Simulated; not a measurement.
# Te2Pt (Moncheite) (P-3m1): notebook

Aim: see how the results for Te2Pt (Moncheite) move with the level of theory and the settings. Levels: PBE0, PBEsol0, B3LYP. Tasks: single point.

Program: an electronic-structure code. These are calculated values, not measurements. Logs are shortened: lines on timing, memory, paths and dates and some standing lists are left out, and cuts for length are marked.

### Step 1. The structure

The structure is trigonal, space group P-3m1 (No. 164). Conventional cell: a = 4.010 Å, b = 4.010 Å, c = 5.201 Å, α = 90.00°, β = 90.00°, γ = 120.00°. Pt (site symmetry -3m) has 6 Te at 2.66 Å as nearest neighbours. Te (site symmetry 3m) has 3 Pt at 2.66 Å as nearest neighbours.

### Step 2. Single point, PBE0

input reads:

```
crystal:
  lattice:
    - [4.01, 0.0, 0.0]
    - [-2.005, 3.4727618692, 0.0]
    - [0.0, 0.0, 5.201]
  atoms:
    - { symbol: Pt, position: [0.0, 0.0, 0.0] }
    - { symbol: Te, position: [0.6666666667, 0.3333333333, 0.75] }
    - { symbol: Te, position: [0.3333333333, 0.6666666667, 0.25] }
hamiltonian:
  xc: pbe0
  pseudopotentials: { kind: paw }
kpoints:
  mp_grid: { grid: [4, 4, 3] }
scf:
  occupations: { method: fermi_dirac, width: 0.05 }
output:
  forces: true
  stress: true
  eigenvalues: true
```

Potentials or basis: built-in PAW.

Output:

```text
Warning: output.stress: scf.convergence.dr2_threshold = 1e-7 eV (the SCF's general default) is looser than the 3e-10 eV advised for a printed stress (1e-10 eV for each atom of the cell: 3). What an SCF threshold leaves in a stress goes as its square root, and in the free energy as the threshold itself, and one threshold admits the most on a small cell: of the crystals measured, under no hybrid functional and no lock of the moments, on runs that ended without the residual-converged pass, on stresses that held no estimate of that error, the worst erred by over 100 MPa in a component at 1e-7 eV an atom and by under 5 at 1e-10. Set scf.convergence.dr2_threshold to 3e-10 eV or tighter. The threshold is an SCF's pass mark: one that does not reach it within its budget of iterations ends unconverged, or closes short of it on a stop that the run arms, and scf.convergence.dr2_threshold's page says what that costs each kind of run
Warning: output.stress: scf.exx.energy_threshold = 1e-6 eV is looser than the 3e-8 eV advised for a stress under a hybrid functional (1e-8 eV for each atom of the cell: 3). Every SCF of the exchange loop can meet its threshold on dr2 while the loop round them stops early: no threshold on dr2 bounds what that leaves in the stress. Set scf.exx.energy_threshold to 3e-8 eV or tighter. The threshold is the loop's pass mark: a loop that does not reach it within its budget of cycles ends unconverged, and scf.exx.energy_threshold's page has the law
GPUs: using 1 of 1 available (devices: 1).
Engine: dft, x86_64-unknown-linux-gnu
Pseudopotentials: kind: paw
Pseudopotential: Pt, paw, valence charge 18, recommended cutoff 420 eV (normal), Pt.paw
Pseudopotential: Te, paw, valence charge 16, recommended cutoff 420 eV (normal), Te.paw
Functional definition: PBE0
  parameter a = 0.25
  parameter kappa = 0.804
  parameter beta = 0.06672455060314922
  exchange = (1 - a)*pbe_x(kappa = kappa, mu = beta*pi^2/3) + a*exact_x
  correlation = pbe_c(beta = beta)
device memory: the entry about to start is reckoned to put 0.7 GiB on a device that reports 71.0 GiB free (of which the cap on the GPU budget leaves the run 18.0 GiB)
GPU FFT provider: cuFFT
GPU libraries: cuBLAS 13.8.2, cuFFT 12.4.0, cuSOLVER 12.3.4
Crystal: 3 atoms, lattice volume = 72.428 Å³
Basis set: ecut = 420 eV, 1409 PW (Γ), exchange–correlation on 54×54×72 points (8 copies of the dense FFT grid, shifted against one another)
Bands: 30, of which v1, the nominal top of the filled ones, is band 25 counted from 1 (24 counted from 0)
Symmetry: 12 space group operations
Space group: P-3m1 (ITA 164), of the structure as read, at distance tolerance 4.2e-5 Å
k-points: 9 of 48
Non-local potential: Pt, projectors of the file, l = 0: 3, l = 1: 2, l = 2: 2, l = 3: 1
Non-local potential: Te, projectors of the file, l = 0: 2, l = 1: 2, l = 2: 2, l = 3: 2
PAW form: soft (Blöchl's): semilocal exchange-correlation on the pseudo side does not see the compensation charge
PAW frozen core: Pt, regenerated for the run's functional, and the local potential with it (the file was generated under x = pbe(κ = 0.804, μ = 0.2195149727645171), c = pbe(β = 0.06672455060314922))
PAW frozen core: Te, regenerated for the run's functional, and the local potential with it (the file was generated under x = pbe(κ = 0.804, μ = 0.2195149727645171), c = pbe(β = 0.06672455060314922))
PAW one-centre angular grid: Pt, 590 points (default); XC on 64 Gauss nodes
PAW one-centre angular grid: Te, 590 points (default); XC on 64 Gauss nodes
Initial density: superposition of atomic densities (neutral atoms: chi_scale 0, normalization atom), corrected by the library's trained network
Initial wavefunctions: pseudopotential atomic-orbital guess
GPU buffer pool allocated for 26244 grid points (all kernels)
GPU transforms: local potential and band sums: pruned to the plane-wave sphere, on 25×27×36
Functional: x = pbe(κ = 0.804, μ = 0.2195149727645171), c = pbe(β = 0.06672455060314922), warm-up for x = 0.75 pbe(κ = 0.804, μ = 0.2195149727645171) + 0.25 exact, c = pbe(β = 0.06672455060314922)
SCF iter   1: F=—  HF=-26484.042689 eV  |F-HF|=—  |Δ(HF+E_count)|=         —  Δρ=6.03e-3  dr2=3.26e-2  ethr=1.77e-3  ⟨swp⟩=8.7  Hψ=1121  notcnv=0
preconditioner: auto → none  [insulator: Δε(μ)=0.659 eV  Ē_g=9.218 eV  σ=0.050 eV  W_gap=0.85  n_scr=22 (ndim 8)  ℏωp=20.5 eV  f_vac=0.015  D(μ)=0.72/eV (n_scr^D=2)]
SCF iter   2: F=—  HF=-26484.039648 eV  |F-HF|=—  |Δ(HF+E_count)|=   3.04e-3  Δρ=4.53e-3  dr2=2.51e-2  ethr=6.52e-5  ⟨swp⟩=5.4  Hψ=760  notcnv=0  defer=4
iter 3 solved again at ethr=4.90e-6 eV; its pass at ethr=5.03e-5 eV (dr2=2.45e-3 eV) is discarded
SCF iter   3: F=—  HF=-26484.035362 eV  |F-HF|=—  |Δ(HF+E_count)|=   4.29e-3  Δρ=1.69e-3  dr2=2.48e-3  ethr=4.90e-6  ⟨swp⟩=2.0  Hψ=1142  notcnv=0
SCF iter   4: F=—  HF=-26484.035044 eV  |F-HF|=—  |Δ(HF+E_count)|=   3.18e-4  Δρ=7.37e-4  dr2=1.30e-4  ethr=4.90e-6  ⟨swp⟩=3.0  Hψ=530  notcnv=0
SCF iter   5: F=—  HF=-26484.035177 eV  |F-HF|=—  |Δ(HF+E_count)|=   1.33e-4  Δρ=1.43e-4  dr2=7.23e-6  ethr=2.59e-7  ⟨swp⟩=3.4  Hψ=597  notcnv=0
SCF iter   6: F=—  HF=-26484.035185 eV  |F-HF|=—  |Δ(HF+E_count)|=   7.93e-6  Δρ=3.46e-5  dr2=6.49e-7  ethr=1.45e-8  ⟨swp⟩=3.1  Hψ=688  notcnv=0
SCF iter   7: F=—  HF=-26484.035185 eV  |F-HF|=—  |Δ(HF+E_count)|=   6.87e-7  Δρ=1.06e-5  dr2=1.53e-7  ethr=1.30e-9  ⟨swp⟩=4.0  Hψ=698  notcnv=0
SCF iter   8: F=—  HF=-26484.035185 eV  |F-HF|=—  |Δ(HF+E_count)|=   2.66e-8  Δρ=2.83e-6  dr2=1.29e-8  ethr=3.06e-10  ⟨swp⟩=3.0  Hψ=558  notcnv=0
SCF iter   9: F=-26484.035185 eV  HF=-26484.035185 eV  |F-HF|=4.37e-11  |Δ(HF+E_count)|=   2.67e-9  Δρ=4.79e-7  dr2=1.79e-10  ethr=2.58e-11  ⟨swp⟩=4.0  Hψ=692  notcnv=0
SCF 1 converged in 9 iterations: F = -26484.035185 eV  dr2 = 1.79e-10
device memory: the entry about to start is reckoned to put 1.2 GiB on a device that reports 71.0 GiB free (of which the cap on the GPU budget leaves the run 18.0 GiB)
GPU FFT provider: cuFFT
GPU libraries: cuBLAS 13.8.2, cuFFT 12.4.0, cuSOLVER 12.3.4
[... 21 lines left out ...]
SCF iter  12: F=-26490.768136 eV  HF=-26490.768137 eV  |F-HF|=1.30e-6  |Δ(HF+E_count)|=   1.19e-6  Δρ=3.72e-5  dr2=1.67e-6  ethr=6.77e-10  ⟨swp⟩=4.0  Hψ=777  notcnv=0
SCF 2 stopped early in 12 iterations: F = -26490.768136 eV  dr2 = 1.67e-6
  Residual-converged pass: ⟨swp⟩=3.0  Hψ=599  notcnv=0  max |occ|·‖R‖ = 6.2e-6 eV (tolerance 6.7e-6 eV)  dr2=1.66e-6  dr2_onsite=5.06e-8  max |Δocc| = 2.3e-12
hybrid outer 1: dexx = +2.246e-2 eV, tail = 1.54e-4 eV
GPU FFT provider: cuFFT
GPU libraries: cuBLAS 13.8.2, cuFFT 12.4.0, cuSOLVER 12.3.4
GPU buffer pool allocated for 26244 grid points (all kernels)
GPU transforms: local potential and band sums: pruned to the plane-wave sphere, on 25×27×36
Exchange kernel: α = 0.2500, full range, Wigner–Seitz truncation, v(0) = 7903.5007 eV·Å³, q-mesh 4×4×3, nearest image of the exchange supercell L = 15.60 Å, pair-density grid 18×18×24, without the augmentation charges, whose exchange is taken in its separable form by FFT convolution over the k-point mesh (sized by the pseudopotential files, 24×24×36 at the most), smooth part of the exact exchange by density-matrix convolution in up to 1.69 GiB of GPU memory as planned if the GPU has room (build and FFT work areas not counted)
Frozen-core exchange: fock
SCF iter   1: F=—  HF=-26490.768142 eV  |F-HF|=—  |Δ(HF+E_count)|=         —  Δρ=5.97e-5  dr2=1.30e-5  ethr=1.54e-6  ⟨swp⟩=3.0  Hψ=561  notcnv=0
preconditioner: auto → none  [insulator: Δε(μ)=1.260 eV  Ē_g=11.259 eV  σ=0.050 eV  W_gap=0.84  n_scr=22 (ndim 8)  ℏωp=20.5 eV  f_vac=0.013  D(μ)=0.71/eV (n_scr^D=2)]
SCF iter   2: F=—  HF=-26490.768359 eV  |F-HF|=—  |Δ(HF+E_count)|=   2.17e-4  Δρ=3.50e-5  dr2=3.93e-6  ethr=2.27e-9  ⟨swp⟩=4.0  Hψ=815  notcnv=0
SCF iter   3: F=—  HF=-26490.768365 eV  |F-HF|=—  |Δ(HF+E_count)|=   6.57e-6  Δρ=3.27e-5  dr2=1.18e-6  ethr=6.50e-10  ⟨swp⟩=4.0  Hψ=790  notcnv=0
SCF iter   4: F=—  HF=-26490.768365 eV  |F-HF|=—  |Δ(HF+E_count)|=   1.23e-7  Δρ=1.81e-5  dr2=4.46e-7  ethr=6.50e-10  ⟨swp⟩=4.0  Hψ=667  notcnv=0
SCF iter   5: F=—  HF=-26490.768365 eV  |F-HF|=—  |Δ(HF+E_count)|=   1.00e-7  Δρ=6.27e-6  dr2=2.73e-8  ethr=6.50e-10  ⟨swp⟩=3.0  Hψ=534  notcnv=0
SCF iter   6: F=—  HF=-26490.768365 eV  |F-HF|=—  |Δ(HF+E_count)|=   2.14e-9  Δρ=1.93e-6  dr2=2.13e-9  ethr=4.64e-11  ⟨swp⟩=4.1  Hψ=644  notcnv=0  defer=1
SCF iter   7: F=—  HF=-26490.768365 eV  |F-HF|=—  |Δ(HF+E_count)|=   1.60e-9  Δρ=5.68e-7  dr2=2.53e-10  ethr=2.27e-12  ⟨swp⟩=3.9  Hψ=619  notcnv=0
SCF iter   8: F=-26490.768365 eV  HF=-26490.768365 eV  |F-HF|=7.28e-12  |Δ(HF+E_count)|=  2.73e-10  Δρ=1.14e-7  dr2=2.11e-11  ethr=1.26e-12 (applied; sched 1.00e-12)  ⟨swp⟩=3.1  Hψ=533  notcnv=0
SCF 3 converged in 8 iterations: F = -26490.768365 eV  dr2 = 2.11e-11
  Residual-converged pass: ⟨swp⟩=3.2  Hψ=665  notcnv=0  max |occ|·‖R‖ = 2.5e-7 eV (tolerance 2.7e-7 eV)  dr2=2.07e-11  dr2_onsite=4.76e-13  max |Δocc| = 4.8e-15
hybrid outer 2: dexx = +2.018e-6 eV, tail = 4.49e-8 eV, Δε = 3.79e-3 eV (about 1.30e-4 eV left of the loop's levels), ΔF = 3.72e-3 eV/Å (tail 1.00e-3)
GPU FFT provider: cuFFT
GPU libraries: cuBLAS 13.8.2, cuFFT 12.4.0, cuSOLVER 12.3.4
GPU buffer pool allocated for 26244 grid points (all kernels)
GPU transforms: local potential and band sums: pruned to the plane-wave sphere, on 25×27×36
Exchange kernel: α = 0.2500, full range, Wigner–Seitz truncation, v(0) = 7903.5007 eV·Å³, q-mesh 4×4×3, nearest image of the exchange supercell L = 15.60 Å, pair-density grid 18×18×24, without the augmentation charges, whose exchange is taken in its separable form by FFT convolution over the k-point mesh (sized by the pseudopotential files, 24×24×36 at the most), smooth part of the exact exchange by density-matrix convolution in up to 1.69 GiB of GPU memory as planned if the GPU has room (build and FFT work areas not counted)
Frozen-core exchange: fock
SCF iter   1: F=—  HF=-26490.768366 eV  |F-HF|=—  |Δ(HF+E_count)|=         —  Δρ=3.85e-6  dr2=2.19e-9  ethr=4.49e-10  ⟨swp⟩=5.1  Hψ=633  notcnv=0
preconditioner: auto → none  [insulator: Δε(μ)=1.260 eV  Ē_g=11.260 eV  σ=0.050 eV  W_gap=0.84  n_scr=22 (ndim 8)  ℏωp=20.5 eV  f_vac=0.013  D(μ)=0.71/eV (n_scr^D=2)]
SCF iter   2: F=-26490.768366 eV  HF=-26490.768366 eV  |F-HF|=2.98e-10  |Δ(HF+E_count)|=   1.84e-9  Δρ=2.32e-6  dr2=7.01e-10  ethr=3.68e-12  ⟨swp⟩=4.1  Hψ=629  notcnv=0
SCF 4 converged in 2 iterations: F = -26490.768366 eV  dr2 = 7.01e-10
  Residual-converged pass: ⟨swp⟩=3.8  Hψ=731  notcnv=0  max |occ|·‖R‖ = 2.6e-7 eV (tolerance 2.7e-7 eV)  dr2=6.99e-10  dr2_onsite=9.29e-11  max |Δocc| = 2.9e-14
hybrid outer 3: dexx = +3.112e-9 eV, tail = 1.63e-9 eV, Δε = 1.70e-4 eV (about 3.96e-5 eV left of the loop's levels), ΔF = 3.93e-5 eV/Å (tail 1.95e-4)
hybrid SCF converged: 3 outer / 22 inner (+9 warm-up), last move |dexx| = 3.11e-9 eV, tail = 1.63e-9 eV
Stability not checked: this state was not tested for a lower state beside it, because the functional holds exact exchange (a hybrid, or Hartree-Fock), whose exchange loop this test does not read (fock_operator; see scf.lower_state_search)
Free energy (F): -26490.768366 eV
Frozen-core exchange: fock
Harris-Foulkes:  -26490.768366 eV  (|F-HF|=2.98e-10)
Internal energy: -26490.762324 eV  (E = F + TS)
E sigma→0 (E₀):  -26490.765345 eV
Entropy (-TS):   -0.006042 eV (-2.014 meV/atom)
Fermi energy:    14.455915 eV
--- Per-component energies (eV) ---
  E_band       = -818.931120
  E_kinetic    = 1002.803401
  E_local      = -4534.093326  (includes V_loc(G=0)·N_el)
  E_nonlocal   = -422.696859
  E_hartree    = 2415.240790
  E_xc         = -395.479932
  E_vxc        = -397.131280  (∫ρ·V_xc dr)
  E_exx        = -175.293724  (= α·E_x^exact, valence–valence)
  E_paw        = -18727.891550  (= ΣΔE_a)
  E_vpaw       = -947.706937  (= ΣTr[D̂ρ^β])
  E_aug_tail   = -0.000143  (compensation charges beyond the density's cutoff)
  E_ewald      = -5650.971506
  E_core_change = -2.379473  (= ΣΔE_core)
  E_smearing   = -0.006042  (= −TS)
  E_closure    = 0.000000  (closes the sum)
  Σ components = -26490.768366   (vs F -26490.768366, Δ=0.00e0)
--- Forces (eV/Å), atoms counted from 1 ---
  atom   1  Pt     0.00000000    -0.00000000     0.00000000
  atom   2  Te     0.00000000    -0.00000000    -0.44032241
  atom   3  Te     0.00000000     0.00000000     0.44032241
  max |Σ_I F_I| component: 5.55e-17 eV/Å
--- Stress (GPa, compression-positive) ---
        5.201087      -0.000000      -0.000000
       -0.000000       5.201087       0.000000
       -0.000000       0.000000       4.134025
  P = ⅓ Tr σ = 4.8454 GPa (48.454 kbar)
--- Band table (eV; the first three rows and the last of 9) ---
  k-point 0: bands = ["-90.4025", "-43.3788", "-43.3788", "-43.2789", "-26.8178", "-26.8178", "-26.8106", "-26.8106", "-26.8032", "-26.8032", "-26.7849", "-26.7801", "-26.7796", "-26.7796", "-2.3266", "1.6999", "5.6049", "6.5219", "6.5219", "8.5354", "8.5354", "10.0097", "12.8848", "12.8848", "15.6098", "15.6098", "15.8477", "17.3125", "19.4375", "20.8088"]
  k-point 1: bands = ["-90.4025", "-43.3790", "-43.3790", "-43.2794", "-26.8168", "-26.8168", "-26.8128", "-26.8128", "-26.7986", "-26.7986", "-26.7838", "-26.7827", "-26.7827", "-26.7809", "-1.8242", "0.2996", "6.5835", "6.5835", "7.2397", "8.5030", "8.5030", "10.4499", "12.3881", "12.3881", "13.1300", "16.5652", "16.5652", "18.2364", "20.1100", "20.1100"]
  k-point 2: bands = ["-90.4024", "-43.3782", "-43.3780", "-43.2779", "-26.8161", "-26.8154", "-26.8127", "-26.8093", "-26.8030", "-26.8018", "-26.7841", "-26.7824", "-26.7789", "-26.7784", "-1.5686", "1.2318", "6.3779", "6.9407", "6.9961", "7.9834", "8.3136", "9.2686", "10.5242", "11.2817", "12.5596", "15.9678", "16.6681", "18.4421", "20.7863", "21.5457"]
  k-point 8: bands = ["-90.4024", "-43.3781", "-43.3775", "-43.2772", "-26.8174", "-26.8134", "-26.8108", "-26.8082", "-26.7999", "-26.7969", "-26.7929", "-26.7837", "-26.7769", "-26.7763", "-0.0751", "0.4693", "6.0638", "6.2769", "7.3512", "8.0097", "8.3999", "8.8285", "9.5964", "10.6761", "10.9815", "15.3984", "16.9131", "19.9189", "20.9314", "21.4585"]
```

Wall time 12 s (1 × NVIDIA H100 80GB HBM3 with 2 threads of AMD EPYC 7R13 (Zen 3), shared host); peak memory 1.9 GiB.

What came out:

```
Free energy            : -26490.7684 eV
Pressure               : 4.8 GPa
Largest force          : 0.440 eV/Å
Band gap on the k mesh : none (metal or under the smearing width)
```

Forces in eV/Å, atoms in the order of the input:
```
Pt   0.000  0.000  0.000
Te   0.000  0.000 -0.440
Te   0.000  0.000  0.440
```

Caveat: the k mesh is coarse (spacing up to 0.45 Å⁻¹), so the values aren't converged, least of all with exact exchange; the PAW data sets come from PBE, with cores solved anew for the run's functional, which leaves a small shift of forces and pressure; the thresholds are loose for stress. Spin-orbit coupling is left out, which matters for the levels of Pt, Te.

### Step 3. Single point, PBEsol0

input, as its differences from that of step 2:

```diff
@@ -10,3 +10,3 @@
 hamiltonian:
-  xc: pbe0
+  xc: { exchange: pbesol, correlation: pbesol, exx: { coeff: 0.25 } }
   pseudopotentials: { kind: paw }
@@ -20 +20,5 @@
   eigenvalues: true
+  write_density: true
+  write_potential: true
+  elf: true
+  volumetric_format: npy
```

Potentials or basis: built-in PAW.

Run time: 13 s. Hardware: 1 × NVIDIA H100 80GB HBM3 with 2 threads of AMD EPYC 7R13 (Zen 3), shared host; peak memory 1.9 GiB.

It converged, with:

| Quantity | Value |
| --- | --- |
| Free energy | -26277.6355 eV |
| Pressure | 1.7 GPa |
| Largest force | 0.267 eV/Å |
| Band gap on the k mesh | none (metal or under the smearing width) |

Forces in eV/Å, atoms in the order of the input:
```
Pt   0.000  0.000  0.000
Te   0.000  0.000 -0.267
Te   0.000  0.000  0.267
```

Stress tensor (GPa, compression positive):
```
1.96 0.00 0.00
0.00 1.96 0.00
0.00 0.00 1.32
```

Levels at points of the mesh, in eV from the Fermi level:
| k point | band 23 | band 24 | band 25 | band 26 | band 27 | band 28 |
| --- | --- | --- | --- | --- | --- | --- |
| (0.00, 0.00, 0.00) | -1.55 | -1.55 | 1.17 | 1.17 | 1.41 | 2.84 |
| (0.00, -0.50, 0.00) | -4.93 | -4.81 | -4.30 | 0.27 | 2.96 | 4.02 |

Caveat: the k mesh is coarse (spacing up to 0.45 Å⁻¹), so the values aren't converged, least of all with exact exchange; the PAW data sets come from PBE, with cores solved anew for the run's functional, which leaves a small shift of forces and pressure; the thresholds are loose for stress.

[end of part 1 of 2]
